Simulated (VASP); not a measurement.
Cu3Pd:

```
Pd Cu
1.0
     3.69700    0.00000    0.00000
     0.00000    3.69700    0.00000
     0.00000    0.00000    3.65900
Pd Cu
1 3
Cartesian
  0.0000 0.0000 0.0000
  1.8485 1.8485 0.0000
  1.8485 0.0000 1.8295
  0.0000 1.8485 1.8295
```

| Quantity | Value |
| --- | --- |
| Program | VASP 6.6.1 |
| Task | single point |
| Functional | PBEsol |
| Potentials or basis | VASP PAW PBE potentials, release 64 (Pd, Cu) |
| Cutoff | 520 eV |
| k mesh | 7 × 7 × 7 |
| Occupations | fermi-dirac, width 0.05 eV |
| Spin | no spin polarisation |

On this cell: pressure -3.5 GPa; largest force under 0.003 eV/Å; band gap on the k mesh none (metal or under the smearing width).

The same run follows on a disturbed copy (atoms moved at random, drawn with an rms of 0.05 Å):

```
Pd Cu
1.0
     3.69700    0.00000    0.00000
     0.00000    3.69700    0.00000
     0.00000    0.00000    3.65900
Pd Cu
1 3
Direct
  0.99107 0.01098 0.00423
  0.48881 0.48942 0.99614
  0.50330 0.99100 0.50230
  0.99838 0.48512 0.49362
```

Q: What does the disturbed cell give?

A: The energy (extrapolated to zero smearing) moves by +12.8 meV/atom; pressure -2.8 GPa; largest force 0.928 eV/Å; band gap on the k mesh none (metal or under the smearing width).

Forces on the atoms (eV/Å):
```
Pd   0.187 -0.877 -0.241
Cu   0.122  0.401  0.028
Cu  -0.268 -0.072 -0.015
Cu  -0.041  0.549  0.228
```

Stress tensor (GPa, compression positive):
```
-3.02  0.15 -0.05
 0.15 -2.95  0.35
-0.05  0.35 -2.31
```

Caveats: the PAW data sets were made with another functional, which shifts forces and pressure a little.

Of two timed runs behind this (PBEsol single point; inputs of 4 atoms), the shorter took 40 s of wall time and the longer 2.6 min, on one MPI rank of Intel Xeon Platinum 8488C (Sapphire Rapids). Launch command: `mpirun -np 1 vasp_std > vasp.out`. The hosts were shared, so the times are rough.
